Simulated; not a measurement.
# CoCl2 (database structure): how the settings move a single-point run

Question: which choices in the input matter for CoCl2 (database structure)?

The COD entry's cell or inner coordinates are ideal or old and differ from later refinements, so a difference from it is no clean test against experiment.

Program: an electronic-structure code. Level of theory: reference: DFT PBE, plane waves, PAW, scalar-relativistic, no spin polarisation. These are calculated values, not measurements.

### 1 The structure to begin with

It takes space group R-3m (No. 166, trigonal). The conventional cell has a = 3.594 Å, b = 3.594 Å, c = 17.674 Å, α = 90.00°, β = 90.00°, γ = 120.00°. Co (site symmetry -3m) has 6 Cl at 2.54 Å as nearest neighbours. Around Cl (site symmetry 3m) lie 3 Co at 2.54 Å.

Structure file:

```xyz
3
Lattice="1.7969 3.1122 0.0000 -1.7969 3.1122 0.0000 -1.7969 1.0374 5.8915" Properties=species:S:1:pos:R:3 pbc="T T T"
Co    0.0000    0.0000    0.0000
Cl   -1.7969    3.1122    4.4186
Cl    0.0000    4.1496    1.4729
```

### 2 The reference run

input.yaml

```yaml
crystal:
  lattice:
    - [1.796852, 3.112234, 0.0]
    - [-1.796852, 3.112234, 0.0]
    - [-1.796852, 1.037408, 5.891483]
  atoms:
    - { symbol: Co, position: [0.0, 0.0, 0.0] }
    - { symbol: Cl, position: [0.25, 0.5, 0.75] }
    - { symbol: Cl, position: [0.75, 0.5, 0.25] }
  symmetry: { tolerance: 0.0003 }
kpoints:
  mp_grid: { grid: [6, 6, 6], shift: [0, 0, 0] }
magnetization:
  spin_polarized: false
scf:
  occupations: { method: fermi_dirac }
hamiltonian:
  pseudopotentials: { kind: paw }
  xc: pbe
basis:
  ecutwfc: 420
output:
  forces: true
  stress: true
  eigenvalues: true
```

Launch:

```bash
$ dft run input.yaml --threads 1 --pin off --max-ram 2560MiB --backend cpu --events-out ev --progress --plain --runs-dir out
```

Standard output, shortened:

```text
Warning: crystal.lattice misses the space group found at crystal.symmetry.tolerance 3.0e-4 in a digit that the deck types, which is why this is a warning: making the lattice exact moves one of its numbers by a whole unit of that number's last typed decimal, or more. The operation that it [...]
Warning: RAYON_NUM_THREADS=1 ignored (pool sized by the plan → 1); use --threads N
[...]
Pseudopotentials: kind: paw
Pseudopotential: Co, paw, valence charge 17, recommended cutoff 420 eV (normal), Co.paw
Pseudopotential: Cl, paw, valence charge 7, recommended cutoff 420 eV (normal), Cl.paw
Functional definition: PBE
[...]
Crystal: 3 atoms, lattice volume = 65.893 Å³
Basis set: ecut = 420 eV, 1273 PW (Γ), exchange–correlation on 50×50×90 points (8 copies of the dense FFT grid, shifted against one another)
Bands: 20, of which v1, the nominal top of the filled ones, is band 16 counted from 1 (15 counted from 0)
Symmetry: 12 space group operations
Space group: R-3m (ITA 166), of the structure as read, at distance tolerance 1.2e-3 Å
k-points: 32 of 216
[...]
SCF iter   1: F=—  HF=-7285.712994 eV  |F-HF|=—  |Δ(HF+E_count)|=         —  Δρ=9.90e-4  dr2=2.02e-4  ethr=1.77e-3  ⟨swp⟩=6.6  Hψ=3067  notcnv=0
[...]
SCF iter   8: F=-7285.713892 eV  HF=-7285.713892 eV  |F-HF|=8.99e-10  |Δ(HF+E_count)|=   2.24e-8  Δρ=3.89e-6  dr2=8.55e-9  ethr=3.23e-10  ⟨swp⟩=4.1  Hψ=2194  notcnv=0
[...]
SCF converged after 8 iterations
Free energy (F): -7285.713892 eV
[...]
E sigma→0 (E₀):  -7285.611406 eV
Entropy (-TS):   -0.204973 eV (-68.324 meV/atom)
Fermi energy:    5.191622 eV
[...]
--- Forces (eV/Å), atoms counted from 1 ---
  atom   1  Co    -0.00000000    -0.00000000     0.00000000
  atom   2  Cl    -0.00000000    -0.00000049     1.72525569
  atom   3  Cl     0.00000000     0.00000049    -1.72525569
[...]
--- Stress (GPa, compression-positive) ---
       -8.944675       0.000000       0.000000
        0.000000      -8.944675       0.000000
        0.000000       0.000000     -10.608172
  P = ⅓ Tr σ = -9.4992 GPa (-94.992 kbar)
--- Band table (eV; the first three rows and the last of 32) ---
  k-point 0: bands = ["-89.3092", "-52.6675", "-52.6064", "-52.6064", "-10.7699", "-10.0582", "-0.3603", "1.7526", "1.7526", "2.9181", "2.9181", "2.9458", "4.3061", "4.3061", "4.4423", "5.3858", "5.3858", "8.3916", "10.6091", "13.7731"]
[...]
```

It took 3 s on 1 thread of Intel Xeon Platinum 8259CL at 2.50GHz (Skylake/Cascade Lake), shared host; peak memory 0.4 GiB.

### 3 Changed: n_extra_bands 32

Edit input.yaml of step 2 so:

```diff
@@ -16,2 +16,3 @@
   occupations: { method: fermi_dirac }
+  n_extra_bands: 32
 hamiltonian:
```

Launch:

```bash
$ dft run input.yaml --threads 1 --pin off --max-ram 2560MiB --backend cpu --events-out ev --progress --plain --runs-dir out
```

Standard output, shortened:

```text
Warning: crystal.lattice misses the space group found at crystal.symmetry.tolerance 3.0e-4 in a digit that the deck types, which is why this is a warning: making the lattice exact moves one of its numbers by a whole unit of that number's last typed decimal, or more. The operation that it [...]
Warning: RAYON_NUM_THREADS=1 ignored (pool sized by the plan → 1); use --threads N
scf.n_extra_bands = 32 over 16 filled bands (N_el = 31.0): the run solves 48 bands
[...]
Pseudopotentials: kind: paw
Pseudopotential: Co, paw, valence charge 17, recommended cutoff 420 eV (normal), Co.paw
Pseudopotential: Cl, paw, valence charge 7, recommended cutoff 420 eV (normal), Cl.paw
Functional definition: PBE
[...]
Crystal: 3 atoms, lattice volume = 65.893 Å³
Basis set: ecut = 420 eV, 1273 PW (Γ), exchange–correlation on 50×50×90 points (8 copies of the dense FFT grid, shifted against one another)
Bands: 48, of which v1, the nominal top of the filled ones, is band 16 counted from 1 (15 counted from 0)
Symmetry: 12 space group operations
Space group: R-3m (ITA 166), of the structure as read, at distance tolerance 1.2e-3 Å
k-points: 32 of 216
[...]
SCF iter   1: F=—  HF=-7285.712951 eV  |F-HF|=—  |Δ(HF+E_count)|=         —  Δρ=1.12e-3  dr2=2.88e-4  ethr=1.77e-3  ⟨swp⟩=5.4  Hψ=6757  notcnv=0  defer=657
[...]
SCF iter   8: F=-7285.713892 eV  HF=-7285.713892 eV  |F-HF|=8.50e-9  |Δ(HF+E_count)|=   8.44e-8  Δρ=5.88e-6  dr2=1.72e-8  ethr=3.23e-10  ⟨swp⟩=12.4  Hψ=9783  notcnv=0
[...]
SCF converged after 8 iterations
Free energy (F): -7285.713892 eV
[...]
E sigma→0 (E₀):  -7285.611405 eV
Entropy (-TS):   -0.204974 eV (-68.325 meV/atom)
Fermi energy:    5.191638 eV
[...]
--- Forces (eV/Å), atoms counted from 1 ---
  atom   1  Co    -0.00000000    -0.00000000     0.00000000
  atom   2  Cl    -0.00000000    -0.00000049     1.72525476
  atom   3  Cl     0.00000000     0.00000049    -1.72525476
[...]
--- Stress (GPa, compression-positive) ---
       -8.944763       0.000000       0.000000
        0.000000      -8.944763       0.000000
        0.000000       0.000000     -10.608264
  P = ⅓ Tr σ = -9.4993 GPa (-94.993 kbar)
--- Band table (eV; the first three rows and the last of 32) ---
[...]
```

Run time: 5 s. Hardware: 1 thread of Intel Xeon Platinum 8259CL at 2.50GHz (Skylake/Cascade Lake), shared host; peak memory 0.43 GiB.

Energy and cycle count are those of the reference, so the change (band count) left the result and the number of cycles as they were. Cost: 5 s against 3 s.

### 4 Changing settings: mp_grid.grid [3, 3, 3]

Edit input.yaml of step 2 so:

```diff
@@ -11,3 +11,3 @@
 kpoints:
-  mp_grid: { grid: [6, 6, 6], shift: [0, 0, 0] }
+  mp_grid: { grid: [3, 3, 3], shift: [0, 0, 0] }
 magnetization:
@@ -25 +25,5 @@
   eigenvalues: true
+  write_density: true
+  write_potential: true
+  elf: true
+  volumetric_format: npy
```

Launch:

```bash
$ dft run input.yaml --threads 1 --pin off --max-ram 2560MiB --backend cpu --events-out ev --progress --plain --runs-dir out
```

Standard output, shortened:

```text
Warning: crystal.lattice misses the space group found at crystal.symmetry.tolerance 3.0e-4 in a digit that the deck types, which is why this is a warning: making the lattice exact moves one of its numbers by a whole unit of that number's last typed decimal, or more. The operation that it [...]
Warning: RAYON_NUM_THREADS=1 ignored (pool sized by the plan → 1); use --threads N
[...]
Pseudopotentials: kind: paw
Pseudopotential: Co, paw, valence charge 17, recommended cutoff 420 eV (normal), Co.paw
Pseudopotential: Cl, paw, valence charge 7, recommended cutoff 420 eV (normal), Cl.paw
Functional definition: PBE
[...]
Crystal: 3 atoms, lattice volume = 65.893 Å³
Basis set: ecut = 420 eV, 1273 PW (Γ), exchange–correlation on 50×50×90 points (8 copies of the dense FFT grid, shifted against one another)
Bands: 20, of which v1, the nominal top of the filled ones, is band 16 counted from 1 (15 counted from 0)
Symmetry: 12 space group operations
Space group: R-3m (ITA 166), of the structure as read, at distance tolerance 1.2e-3 Å
k-points: 6 of 27
[...]
SCF iter   1: F=—  HF=-7285.687168 eV  |F-HF|=—  |Δ(HF+E_count)|=         —  Δρ=3.03e-3  dr2=5.56e-3  ethr=1.77e-3  ⟨swp⟩=6.7  Hψ=577  notcnv=0
[...]
SCF iter   8: F=-7285.687404 eV  HF=-7285.687404 eV  |F-HF|=2.44e-8  |Δ(HF+E_count)|=   9.86e-8  Δρ=1.30e-5  dr2=8.51e-8  ethr=3.23e-10  ⟨swp⟩=6.3  Hψ=826  notcnv=0
[...]
SCF converged after 8 iterations
Free energy (F): -7285.687404 eV
[...]
E sigma→0 (E₀):  -7285.579080 eV
Entropy (-TS):   -0.216647 eV (-72.216 meV/atom)
Fermi energy:    5.249177 eV
[...]
--- Forces (eV/Å), atoms counted from 1 ---
  atom   1  Co     0.00000000    -0.00000000     0.00000000
  atom   2  Cl    -0.00000000    -0.00000050     1.76647858
  atom   3  Cl     0.00000000     0.00000050    -1.76647858
[...]
--- Stress (GPa, compression-positive) ---
       -8.341850       0.000000       0.000000
        0.000000      -8.341850       0.000001
        0.000000       0.000001     -10.915425
  P = ⅓ Tr σ = -9.1997 GPa (-91.997 kbar)
--- Band table (eV; the first three rows and the last of 6) ---
  k-point 0: bands = ["-89.2575", "-52.6187", "-52.5558", "-52.5558", "-10.7645", "-10.0537", "-0.3493", "1.7646", "1.7646", "2.9179", "2.9179", "2.9579", "4.3476", "4.3476", "4.4817", "5.4167", "5.4167", "8.4024", "10.6156", "13.7785"]
[...]
```

It took 1.3 s on 1 thread of Intel Xeon Platinum 8259CL at 2.50GHz (Skylake/Cascade Lake), shared host; peak memory 0.35 GiB.

Changing the k-point mesh moves the energy by +8.8 meV/atom, and the largest force goes from 1.73 to 1.77 eV/Å. Sampling errors of the energy have no fixed sign. These settings are too coarse to quote as the system's properties.

(Part 1 of 2 ends here.)
